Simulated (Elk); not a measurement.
## TaRu with the speed of light scaled

```
Ta Ru
1.0
     3.05300    0.00000    0.00000
     0.00000    3.05300    0.00000
     0.00000    0.00000    3.38900
Ta Ru
1 1
Direct
  0.50000 0.50000 0.50000
  0.00000 0.00000 0.00000
```

The cell is entry 1523017 of the Crystallography Open Database, unrelaxed.

Level of theory: DFT with LDA, scalar-relativistic, in Elk 11.2.3 (with local patches); a Γ-centred 10×10×9 k mesh, Fermi–Dirac smearing of 0.054 eV, R·Kmax = 7.5, lmax = 8, sphere radii Ta 2.55, Ru 2.37 bohr, no spin polarisation. all-electron APW+lo with Dirac cores.

Spin–orbit coupling is left out of the bands (the Dirac cores keep it), which matters for the heavy atoms. Elk's basis wasn't converged run by run.

The speed of light is multiplied by the factor in the first column at a fixed cell: 100 is the non-relativistic limit, and factors under 1 make relativity stronger than in nature. Core levels are depths below the Fermi level (valence top where gapped); d and s states are counted within 12 eV under the Fermi level.

| c/c0 | N(EF), interpolated DOS (states/eV/atom) | Ta 4s (eV) | Ta 4p splitting (eV) | centre of filled d (eV) | filled s in the sphere (e) | sphere electrons − Z, Ta |
| --- | --- | --- | --- | --- | --- | --- |
| 0.8 | 0.95 | 599.7 | 114.59 | ? | 0.50 | -2.001 |
| 0.9 | 1.02 | 559.2 | 82.75 | -3.13 | ? | -1.996 |
| 1 | ? | 533.8 | 63.13 | -3.10 | 0.40 | -1.988 |
| 5 | 1.22 | 451.6 | 2.03 | -2.96 | 0.30 | -1.931 |
| 100 | 1.22 | 448.8 | 0.01 | -2.95 | 0.29 | -1.927 |

(1) Give the missing entry: row "0.8", column "centre of filled d (eV)".

(2) What belongs in the row "0.9", column "filled s in the sphere (e)"?

(3) What belongs in the row "1", column "N(EF), interpolated DOS (states/eV/atom)"?

(4) How does the Ta 4p splitting scale with c?

## Answers

(1) -3.18.

(2) 0.44.

(3) 1.08.

(4) From c/c0 = 0.8 to 5 it falls from 114.59 to 2.03 eV, a power of c^-2.20. First-order theory gives c^−2; the excess comes from higher orders in (Z/c)², which pull the p1/2 state in.

Run times: 5 timed runs behind this (inputs of 2 atoms) needed 37 to 42 s of wall time each (median 39 s), on one thread of Arm Neoverse V2. Launch command: `OMP_NUM_THREADS=1 elk`. The hosts were shared with other jobs.
